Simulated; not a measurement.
**ZrGeS: how the axes shrink under pressure**

ZrGeS, P4/nmm, a = 3.637 Å, c = 8.078 Å. The structure is a COD entry; whether it is the stable form wasn't checked. The program: r2SCAN, PAW, 500 eV, Γ-centred 10×10×6 mesh on 6 atoms, Gaussian smearing 0.10 eV; no spin polarisation. Cell and atoms are relaxed at each pressure, and no other structure is tried, so the rows at high pressure may lie past a change of phase. y = 100 ln(c/c0) with c0 = 8.0783 Å, so nearly a change in per cent. The pressures are the targets, met within 0.03 GPa.

```
P (GPa) y  100 ln(a/a0)
   -3.0   0.91          0.81
    0.0   0.00          0.00
    3.0  -0.77         -0.74
    8.0      ?             ?
   15.0  -3.30         -3.14
   30.0  -5.61         -5.45
   60.0  -9.09         -8.77
```

Q: Fit y = c1 P + c2 P² to the other rows, give the linear compressibility along c, and predict the missing y.

A: Least squares on the rows shown. y = −0.2327 P + 0.001361 P². The linear compressibility along c is −c1/100 = 2.33 per TPa, against 2.24 along a from the same fit to the last column (its missing entry is -1.83): the crystal is about as stiff along both at low pressure. The runs next to zero pressure give 2.79 and 2.57, so a parabola over the whole range misstates the start. With a term in P³ added, the coefficient of P becomes -0.2705, 16 % more, which shows how far this figure hangs on the form. At P = 8.0 the fit asked for gives -1.77. The run gave -1.91, so the fit is 0.14 too high, within twice the rms miss on the fitted rows (0.13).

Timing: 7 of the runs behind this (inputs of 6 atoms) took 1.8 to 3 min of wall time each (median 2.6 min), on 1 to 2 threads of Arm Neoverse V1 or virtual AMD Turin (Zen 5). For example: r2SCAN cell relaxation, 2.9 min on 2 threads. Launch command of the longest: `dft run input.yaml --threads 1 --pin off --max-ram 2560MiB --backend cpu --events-out ev --progress --plain --runs-dir out`. The hosts were shared, so the times are rough. The program was a development build.
